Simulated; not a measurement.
**How the vibrations of ScCu change with volume**

The calculation used an electronic-structure code, DFT LDA, scalar-relativistic, plane waves, PAW. Cutoff 420 eV, 14×14×14 k-points (Γ-centred), Fermi-Dirac smearing of 0.15 eV. No spin polarisation. Phonons by linear response, acoustic sum rule imposed.

The cell, relaxed at this level:
```
Sc Cu
1.0
     3.16820    0.00000    0.00000
     0.00000    3.16820    0.00000
     0.00000    0.00000    3.16820
Sc Cu
1 1
Direct
  0.50000 0.50000 0.50000
  0.00000 0.00000 0.00000
```

In a metal, frequencies depend on the k mesh and the smearing, soft modes most.

Cells at 0.98 and 1.02 times the equilibrium volume were relaxed in shape and atoms as far as symmetry leaves them free; γ = −d ln ν / d ln V, modes matched by rank.

Task: Give the optical frequencies at Γ (cm⁻¹) at the three volumes and the mode Grüneisen parameters.

Result:
| 0.98 V | V | 1.02 V | γ | degeneracy |
| --- | --- | --- | --- | --- |
| 206 | 198 | 191 | 1.94 | 3 |

Task: What pressures hold the two strained cells, and what bulk modulus follows?

Result: 2.25 GPa at 0.98 V and -2.03 GPa at 1.02 V, so B = −dP/d ln V ≈ 107 GPa.

Wall-clock times, where recorded: LDA single point (2 runs, 2 atoms), 3.9 s each; LDA cell relaxation (2 atoms), 21 s; LDA phonon run (3 runs), 56 to 59 s each. They ran on one thread of Arm Neoverse V1. Each time covers all that its run computed. The hosts were shared, and the program was a development build.
